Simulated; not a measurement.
input.yaml for AlPt

```yaml
crystal:
  lattice:
    - [3.091546, 0.0, 0.0]
    - [0.0, 3.091546, 0.0]
    - [0.0, 0.0, 3.091546]
  atoms:
    - { symbol: Al, position: [0.0, 0.0, 0.0] }
    - { symbol: Pt, position: [0.5, 0.5, 0.5] }
basis:
  ecutwfc: 420
  ecutrho_ratio: 12
kpoints:
  mp_grid: { grid: [6, 6, 6] }
hamiltonian:
  xc: pw92
scf:
  occupations: { method: gaussian, width: 0.1 }
  mixing: { beta: 0.53, q_tf: 1.6 }
  initial_density: { chi_scale: 0, normalization: atom }
  max_iter: 97
output:
  forces: true
  stress: true
  eigenvalues: true
```

Command:

```bash
dft run input.yaml --threads 1 --pin off --max-ram 1331MiB --backend cpu --events-out ev --progress --plain --runs-dir out
```

Output, shortened (HF is the Harris–Foulkes energy, dr2 the density residual in eV):

```text
Pseudopotential: Al, paw, valence charge 3, recommended cutoff 420 eV (normal)
Pseudopotential: Pt, paw, valence charge 18, recommended cutoff 420 eV (normal)
Crystal: 2 atoms, lattice volume = 29.548 Å³
Basis set: ecut = 420 eV, 587 PW (Γ)
Bands: 15, of which v1, the nominal top of the filled ones, is band 11 counted from 1 (10 counted from 0)
Symmetry: 48 space group operations
Space group: Pm-3m (ITA 221), of the structure as read, at distance tolerance 3.1e-5 Å
k-points: 20 of 216
PAW frozen core: Al, regenerated for the run's functional, and the local potential with it (the file was generated under x = pbe(κ = 0.804, μ = 0.2195), c = pbe(β = 0.0667))
PAW frozen core: Pt, regenerated for the run's functional, and the local potential with it (the file was generated under x = pbe(κ = 0.804, μ = 0.2195), c = pbe(β = 0.0667))
Initial density: superposition of atomic densities
SCF iter   1: HF=-12760.273260 eV  Δρ=7.71e-2  dr2=1.99e0
SCF iter   2: HF=-12760.070106 eV  Δρ=5.55e-2  dr2=1.31e0
SCF iter   3: HF=-12759.728141 eV  Δρ=1.31e-2  dr2=3.66e-2
SCF iter   4: HF=-12759.710842 eV  Δρ=1.22e-3  dr2=5.25e-4
SCF iter   5: HF=-12759.710729 eV  Δρ=5.47e-4  dr2=1.70e-4
SCF iter   6: HF=-12759.710680 eV  Δρ=1.79e-4  dr2=1.81e-5
SCF iter   7: HF=-12759.710678 eV  Δρ=2.37e-5  dr2=3.31e-7
SCF iter   8: F=-12759.710678 eV  HF=-12759.710678 eV  Δρ=2.45e-6  dr2=2.19e-9
SCF 1 converged in 8 iterations: F = -12759.710678 eV  dr2 = 2.19e-9
SCF converged after 8 iterations
Free energy (F): -12759.710678 eV
E sigma→0 (E₀):  -12759.708625 eV
Entropy (-TS):   -0.004107 eV (-2.053 meV/atom)
Fermi energy:    16.589585 eV
--- Forces (eV/Å), atoms counted from 1 ---
  atom   1  Al    -0.00000000    -0.00000000     0.00000000
  atom   2  Pt    -0.00000000    -0.00000000    -0.00000000
--- Stress (GPa, compression-positive) ---
       -9.460938       0.000000       0.000000
       -0.000000      -9.460938       0.000000
        0.000000      -0.000000      -9.460938
  P = ⅓ Tr σ = -9.4609 GPa (-94.609 kbar)
```

These settings were drawn at random to show what each does; none of the numbers is a converged property of the crystal.

Run times: of two timed runs behind this (inputs of 2 atoms), the shorter took 2.1 s of wall time and the longer 2.2 s, on one thread (processor not recorded). For example: PBE single point, 2.1 s. The program was a development build.
